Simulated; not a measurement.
The system is VClO.

```
V Cl O
1.0
     3.30000    0.00000    0.00000
     0.00000    3.78000    0.00000
     0.00000    0.00000    7.91000
V Cl O
2 2 2
Direct
  0.50000 0.00000 0.88520
  0.00000 0.50000 0.11480
  0.00000 0.00000 0.67210
  0.50000 0.50000 0.32790
  0.00000 0.00000 0.04580
  0.50000 0.50000 0.95420
```

- Program: an electronic-structure code
- Task: single point
- Functional: PBEsol
- Potentials or basis: all-electron LAPW, scalar-relativistic
- Cutoff: 410 eV (chosen from the basis error)
- Basis error allowed: 0.001 eV/atom
- k mesh: 8 × 7 × 4
- Occupations: fermi-dirac, width 0.05 eV
- Spin: collinear spin, ferromagnetic start
- Starting moments: [2.0, 2.0, 0.0, 0.0, 0.0, 0.0] μB

On this cell: pressure -2.8 GPa; largest force 0.287 eV/Å; net moment 4.00 μB per cell; site moments V +1.70; Cl -0.01; O -0.02 μB; band gap on the k mesh none (metal or under the smearing width).

The same run follows on a disturbed copy (atoms moved at random, drawn with an rms of 0.05 Å):

```
V Cl O
1.0
     3.30000    0.00000    0.00000
     0.00000    3.78000    0.00000
     0.00000    0.00000    7.91000
V Cl O
2 2 2
Direct
  0.50080 0.99325 0.88143
  0.99863 0.50383 0.10683
  0.99283 0.00217 0.66854
  0.49264 0.49501 0.33010
  0.98768 0.99073 0.04936
  0.52994 0.50373 0.95453
```

Question: What does the disturbed cell give?

Answer: The energy (extrapolated to zero smearing) moves by +18.1 meV/atom; pressure -2.8 GPa; largest force 1.070 eV/Å; net moment 4.00 μB per cell; site moments V +1.73, +1.61; Cl -0.01; O -0.03 μB; band gap on the k mesh none (metal or under the smearing width).

Forces on the atoms (eV/Å):
```
V   -0.211  0.213  0.279
V    0.409 -0.353  0.731
Cl   0.115 -0.009  0.386
Cl   0.156  0.007 -0.777
O    0.400  0.608 -0.207
O   -0.870 -0.466 -0.413
```

Stress tensor (GPa, compression positive):
```
-2.74  0.06  1.84
 0.06 -2.04 -0.12
 1.84 -0.12 -3.58
```

Caveats: semilocal functionals often make such compounds metallic where correlation or magnetic order opens a gap, which also shifts bond lengths.

Run times: of two timed runs behind this (PBEsol single point; inputs of 6 atoms), the shorter took 99 s of wall time and the longer 12 min, on 4 threads of Arm Neoverse V1. Launch command: `dft run input.yaml --threads 4 --pin off --max-ram 14336MiB --backend cpu --events-out ev --progress --plain --runs-dir out`. The hosts were shared, so the times are rough. The program was a development build.
